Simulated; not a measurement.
InBi: course of a relaxation

All numbers below come from DFT PBEsol, scalar-relativistic, plane waves, PAW. Run with 420 eV cutoff, 8×8×8 k-mesh, Gaussian smearing of 0.10 eV, no spin polarisation.

What was changed: relaxed at 4 GPa.

Spin–orbit coupling is left out, which can shift energies with elements as heavy as these.

Command:

```bash
dft run input.yaml --threads 1 --pin off --max-ram 2560MiB --backend cpu --events-out ev --progress --plain --runs-dir out
```

Input:

```yaml
crystal:
  lattice:
    - [4.7739573025, 0.0, 0.0]
    - [0.0, 4.7739573025, 0.0]
    - [0.0, 0.0, 4.7218140091]
  atoms:
    - { symbol: In, position: [0.5, 0.5, 0.0] }
    - { symbol: In, position: [0.0, 0.0, 0.0] }
    - { symbol: Bi, position: [0.5, 0.0, 0.40500748] }
    - { symbol: Bi, position: [0.0, 0.5, 0.59499252] }
basis:
  ecutwfc: 420
kpoints:
  mp_grid: { grid: [8, 8, 8] }
hamiltonian:
  xc: pbesol
scf:
  occupations: { method: gaussian, width: 0.1 }
output:
  forces: true
  stress: true
  eigenvalues: true
relax:
  adjacent_minimum: "off"
  f_tol: 0.008
  max_steps: 50
  cell: { stress_tol: 0.08, p_target: 4.0 }
```

F is the free energy. Steps run on the plane waves of an earlier cell, but the last one, and at times one on the way, on a freshly chosen basis, so a repeated geometry can differ a little in energy. The relaxation lowers the enthalpy F + PV at the target pressure, so F itself can rise.

Steps:

| step | F − F(1) (eV) | largest force component (eV/Å) | V (Å³/atom) | P (GPa) |
| --- | --- | --- | --- | --- |
| 1 | 0.0000 | 0.153 | 26.903 | 4.74 |
| 2 | -0.0482 | 0.001 | 27.316 | 3.37 |
| 3 | -0.0291 | 0.008 | 27.097 | 3.86 |
| 4 | -0.0192 | 0.005 | 26.988 | 4.06 |
| 5 | -0.0142 | 0.004 | 26.930 | 4.11 |
| 6 | -0.0007 | 0.021 | 26.801 | 4.14 |
| 7 | -0.0189 | 0.006 | 26.971 | 3.94 |
| 8 | -0.0137 | 0.001 | 26.917 | 4.01 |
| 9 | -0.0145 | 0.005 | 26.925 | 3.98 |
| 10 | -0.0145 | 0.005 | 26.925 | 3.98 |

Relaxed structure:

```yaml
crystal:
  lattice:
    - [4.84497, 0.00000, 0.00000]
    - [0.00000, 4.84497, 0.00000]
    - [0.00000, 0.00000, 4.58806]
  atoms:
    - { symbol: In, position: [0.50000, 0.50000, 0.00000] }
    - { symbol: In, position: [0.00000, 0.00000, 0.00000] }
    - { symbol: Bi, position: [0.50000, 0.00000, 0.42173] }
    - { symbol: Bi, position: [0.00000, 0.50000, 0.57827] }
```

The structure is tetragonal, space group P4/nmm (No. 129). The conventional cell has a = 4.845 Å, b = 4.845 Å, c = 4.588 Å, α = 90.00°, β = 90.00°, γ = 90.00°. In (site symmetry -4m2) has 4 Bi at 3.10 Å and 4 In at 3.43 Å as nearest neighbours. Around Bi (site symmetry 4mm) lie 8 In at 3.10 to 3.59 Å and 4 Bi at 3.50 Å.

The run converged. Time: 120 s on 1 thread of Intel(R) Xeon(R) Platinum 8488C (Sapphire Rapids) (shared host), peak memory 0.58 GiB.